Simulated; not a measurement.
LaF3: a ladder of calculations

Cell of run 1: an entry of the Crystallography Open Database (COD).

```cif
data_LaF3
_symmetry_space_group_name_H-M 'P6_322'
_symmetry_Int_Tables_number 182
_cell_length_a 7.1760
_cell_length_b 7.1760
_cell_length_c 7.3440
_cell_angle_alpha 90.000
_cell_angle_beta 90.000
_cell_angle_gamma 120.000
loop_
_atom_site_label
_atom_site_type_symbol
_atom_site_symmetry_multiplicity
_atom_site_Wyckoff_symbol
_atom_site_fract_x
_atom_site_fract_y
_atom_site_fract_z
La La 6 g 0.3333 0.3333 0.0000
F7 F 12 i 0.3800 0.0460 0.1600
F19 F 4 f 0.3333 0.6667 0.0833
F23 F 2 b 0.0000 0.0000 0.2500
```

One atom of each set is listed.

Relaxed positions (PBE, cell held):

La (0.3279, 0.3279, 0.0000)
F7 (0.3448, 0.0008, 0.1659)
F19 (0.3333, 0.6667, 0.0018)
F23 (0.0000, 0.0000, 0.2500)

All runs are DFT with the program (plane waves and PAW, scalar-relativistic unless spin–orbit coupling is named, Γ-centred meshes, Fermi–Dirac smearing where given) in this cell.

Run 1: PBE, atoms as given; 420 eV, 4×4×3 k-points, smearing 0.02 eV.
Run 2: PBE, atoms relaxed; 420 eV, 4×4×3 k-points, smearing 0.02 eV.
Run 3: r2SCAN, at the relaxed atoms; 500 eV, 4×4×3 k-points, smearing 0.02 eV.
Run 4: PBE with spin–orbit coupling, at the relaxed atoms; 420 eV, 4×4×3 k-points, smearing 0.02 eV.

```tsv
run	La V_zz (η)	F7 V_zz (η)	F19 V_zz (η)	F23 V_zz (η)
1	-13.45 (0.57)	-2.47 (0.72)	-3.83 (0.00)	5.83 (0.00)
2	13.05 (0.26)	0.84 (0.73)	-3.02 (0.00)	7.58 (0.00)
3	13.63 (0.24)	-0.79 (0.74)	-2.55 (0.00)	7.91 (0.00)
4	?	?	?	?
```

V_zz in 10²¹ V/m².

Q: Estimate the row of run 4.

A: La: 13.08 (0.26); F7: 0.84 (0.74); F19: -3.02 (0.00); F23: 7.58 (0.00). It lies nearest to run 2, from whose tensors on these sites it differs by 0.04 at most (largest principal value of the difference, on La). Taken one at a time, the positions of the atoms (as given or relaxed) move the tensors on these sites by up to 9.55 (largest principal value of the change, on La), the functional (r2SCAN with its higher cutoff) by 0.58 (La), spin–orbit coupling by 0.04 (La). On some sites the largest principal value moves to another axis from run to run, and the sign of V_zz can flip with it.

In run 1 the atoms aren't at the calculated equilibrium (largest force 0.77 eV/Å).

Time and hardware: 4 timed runs behind this (inputs of 24 atoms) took 38 s to 6.5 min of wall time each, on one thread of Intel Xeon Platinum 8488C (Sapphire Rapids). Launch command: `dft run input.yaml --threads 1 --pin off --max-ram 3072MiB --backend cpu --events-out ev --progress --plain --runs-dir out`. The hosts were shared, and the program was a development build.
